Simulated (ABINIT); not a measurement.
Runs of ABINIT 10.8.3 (patched build) on AlP. It takes space group P6_3mc (No. 186, hexagonal). The conventional cell has a = 3.863 Å, b = 3.863 Å, c = 6.341 Å, α = 90.00°, β = 90.00°, γ = 120.00°. P (site symmetry 3m) has 4 Al at 2.37 to 2.38 Å as nearest neighbours. Around Al (site symmetry 3m) lie 4 P at 2.37 to 2.38 Å. Measurements of this composition are mostly on another form, of space group No. 216.

| task | level | potentials or basis | cutoff (eV) | fine-grid cutoff | gap on the mesh (eV) | pressure (GPa) |
| --- | --- | --- | --- | --- | --- | --- |
| single point | PBE | JTH PAW PBE v2.0 | 544 | 1088.46 eV | (a) | 1.6 |
| band structure | r2SCAN | JTH PAW PBE v2.0 | 653 | 1251.72 eV | 2.31 | 0.0 |
| band structure | PBEsol | JTH PAW PBE v2.0 | 544 | 1088.46 eV | (b) | 0.1 |
| band structure | LDA | JTH PAW LDA v2.0 | 544 | 1088.46 eV | (c) | -2.0 |

Alike in all rows: no spin polarisation; cell as given; k mesh 8 × 8 × 4; smearing fermi-dirac 0.05 eV.

Problem. Fill in the values left out.

Solution. (a) 1.94; (b) 1.82; (c) 1.80.

Caveats: the PAW data sets were made with another functional, which shifts forces and pressure a little (some runs).

A k mesh can miss the band edges.

Wall times with 4 atoms in the input: PBE single point, 32 s; LDA band structure, 62 s; PBEsol band structure, 79 s; r2SCAN band structure, 5.2 min. They ran on one thread of Intel Xeon Platinum 8259CL (Skylake/Cascade Lake). Launch command: `abinit run.abi > log 2>&1`. This isn't a like-for-like benchmark. The hosts were shared, so the times are rough.
